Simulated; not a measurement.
RbO3I (R3m) from a database structure, relaxed with r2SCAN: it is trigonal, R3m (No. 160); a = 6.404 Å, c = 7.908 Å in the conventional setting, 18.72 Å³ an atom. Rb has 12 O at 3.09–3.40 Å; I has 3 O at 1.82 Å; O has 1 I at 1.82 Å and 4 Rb at 3.09–3.40 Å. The primitive cell holds 5 atoms in 93.62 Å³. Calculated for a static, non-magnetic cell.

Computed values: PBE gives a gap of 2.89 eV and PBE0 (25 % exact exchange) 4.70 eV; one over PBE's mean ε∞ is 0.285. HSE06 (4×4×4) gives a least gap of 3.98 eV, direct.

(1) What is the density?

(2) Taking the gap as linear in the share of unscreened exchange, estimate the gap of the hybrid whose share is 1/ε∞.

(3) At what wavelength does absorption set in by HSE06, excitons left aside?

Results:

(1) The cell holds 1 Rb, 1 I, 3 O: M = 1×85.468 + 1×126.904 + 3×15.999 = 260.37 u in V = 93.62 Å³. ρ = 1.66054 × M/V = 1.66054 × 260.37/93.62 = 4.618 g/cm³, for the static r2SCAN lattice.

(2) The slope is (4.70 − 2.89)/0.25 = 7.24 eV per unit share, so E_g ≈ 2.89 + 7.24 × 0.285 = 4.95 eV. The run with that share gives 4.96 eV (4×4×4 mesh), +0.01 eV from the straight line.

(3) λ = 1239.84 eV nm/E: 312 nm for the least gap. That lies in the ultraviolet, so by this gap the crystal is transparent to visible light.

No spin-orbit coupling is included; it can move band edges with weight on the heavy atoms by tenths of an eV.

The meshes of the hybrids are coarse, so their gaps aren't converged to the digits shown.

Cost: 8 timed runs behind this (inputs of 5 atoms) took 4.6 to 97 s of wall time each (median 50 s), on 4 threads of Intel Xeon Platinum 8259CL (Skylake/Cascade Lake). Among them: PBE band structure, 5 s; PBE relaxation, 30 s; r2SCAN relaxation, 43 s; PBE0 single point, 84 s; HSE06 single point, 86 s. This isn't a like-for-like benchmark. The hosts were shared, so the times are rough. The program was a development build.
